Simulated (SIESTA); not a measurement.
Crystal: Mo2C.

```
Mo C
1.0
     3.05605    0.00000    0.00000
    -1.52802    2.64662    0.00000
     0.00000    0.00000    4.63896
Mo C
2 1
Direct
  0.66667 0.33333 0.75023
  0.33333 0.66667 0.24977
  0.00000 0.00000 0.50000
```

The cell comes from a database or a generator and needn't be the stable form of this composition.

Program: SIESTA 5.4.2. Alike in all runs: task density of states; potentials or basis PseudoDojo 0.4 standard (PBEsol files), DZP (energy shift 0.003 Ry; two zetas on semicore shells); no spin polarisation; cell as given; k mesh 8 × 8 × 4; smearing fermi-dirac 0.05 eV; grid cutoff 800 Ry; energy shift 0.003 Ry. Hardware: 1 thread of Arm Neoverse N1, with other jobs on the host.

Problem. Order these runs on this cell by their wall time, lowest first.
A. level PBEsol+U; U Mo d U = 2 eV
B. level PBEsol+U; U Mo d U = 4 eV
C. level PBEsol

Solution. C (220 s), A (460 s), B (1000 s).

Caveats: the basis of atomic orbitals isn't converged, which shifts pressures, moduli and gaps; U without spin polarisation on a metal has little footing (some runs); the U is typed as a test and isn't derived for this compound (some runs).
